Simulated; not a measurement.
**How much do the gradients of MgF₂ depend on the method?**

Cell: a Materials Project structure (computed, not necessarily an observed phase), atoms as given.

Space group Pa-3 (No. 205); a = 5.0123 Å.

```
site  Wyckoff  site symmetry       x       y       z
  Mg       4a           .-3.  0.0000  0.5000  0.5000
   F       8c            .3.  0.3399  0.1601  0.8399
```

One atom of each set is listed.

First run. Method: Kohn–Sham DFT, PBE, plane waves and PAW, scalar-relativistic, 420 eV cutoff, Γ-centred 5×5×5 k-points, Fermi–Dirac smearing 0.02 eV.

| site | V_zz (10²¹ V/m²) | η |
| --- | --- | --- |
| Mg | 1.33 | 0.00 |
| F | -5.09 | 0.00 |

Second run. The same atoms and settings, except that the functional is r2SCAN and the cutoff is 500 eV.

Q: What does the second run give?

A: 

```
site   V_zz     η  change of V_zz
  Mg   1.30  0.00           -0.03
   F  -5.02  0.00           +0.07
```

The largest change of V_zz is on F, from -5.09 to -5.02. In per cent, |V_zz| changes by -3 on Mg, -1 on F (all sites that start above 0.5).

For the second run: At this cell the principal stresses reach 5 GPa in size with r2SCAN, which can matter for small gradients.

Run times: of two timed runs behind this (inputs of 12 atoms), the shorter needed 8.3 s of wall time and the longer 18 s, on one thread of Intel Xeon Platinum 8375C (Ice Lake). Launch command: `dft run input.yaml --threads 1 --pin off --max-ram 2560MiB --backend cpu --events-out ev --progress --plain --runs-dir out`. The hosts were shared with other jobs. The program was a development build.
